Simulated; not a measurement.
## Trial inputs on BaAlGeH

The reference input for the program (plane-wave DFT with PAW):

```yaml
crystal:
  lattice:
    - [4.3448392139, 0.0, 0.0]
    - [-2.172419607, 3.7627411346, 0.0]
    - [0.0, 0.0, 5.21606]
  atoms:
    - { symbol: Ba, position: [0.0, 0.0, 0.0] }
    - { symbol: Al, position: [0.6666666667, 0.3333333333, 0.5395] }
    - { symbol: Ge, position: [0.3333333333, 0.6666666667, 0.4551] }
    - { symbol: H, position: [0.6666666667, 0.3333333333, 0.8703] }
basis:
  ecutwfc: 420
kpoints:
  mp_grid: { grid: [6, 6, 4] }
hamiltonian:
  xc: pbe
scf:
  occupations: { method: gaussian, width: 0.1 }
output:
  forces: true
  stress: true
  eigenvalues: true
```

Command:

```bash
dft run input.yaml --threads 1 --pin off --max-ram 1331MiB --backend cpu --events-out ev --progress --plain --runs-dir out
```

The run converges in 7 SCF iterations on 24 irreducible k-points: pressure 0.90 GPa, largest force 0.083 eV/Å, gap on the sampled k-points 0.85 eV.

These settings were drawn at random to show what each does; none of the numbers is a converged property of the crystal. Each trial's input is given as a difference from the reference's; energies are extrapolated to zero smearing where there is one, and pressure is positive in compression.

Trial 1:

```diff
 kpoints:
-  mp_grid: { grid: [6, 6, 4] }
+  mp_grid: { kspacing: 0.69 }
 hamiltonian:
-  xc: pbe
+  xc: lda
 scf:
-  occupations: { method: gaussian, width: 0.1 }
+  occupations: { method: fixed }
 output:
-  eigenvalues: true
+  eigenvalues: false
+accuracy: high
+magnetization:
+  spin_polarized: true
+  initial_magnetization: 2.0
+  spin_locking: { lock_magnetization: hard }
```

The run converges in 10 SCF iterations on 6 irreducible k-points: pressure 0.99 GPa, largest force 0.933 eV/Å, cell moment 2.00 μB. It warns that bands overlap at the filling; that the bands looked metallic on the way; that the SCF threshold is loose for the stress.

Wall time of the runs with 4 atoms in the input: LDA single point, 5 s; PBE single point, 8.6 s. They ran on one thread (processor not recorded). The times give a sense of scale, and aren't a controlled comparison. The program was a development build.
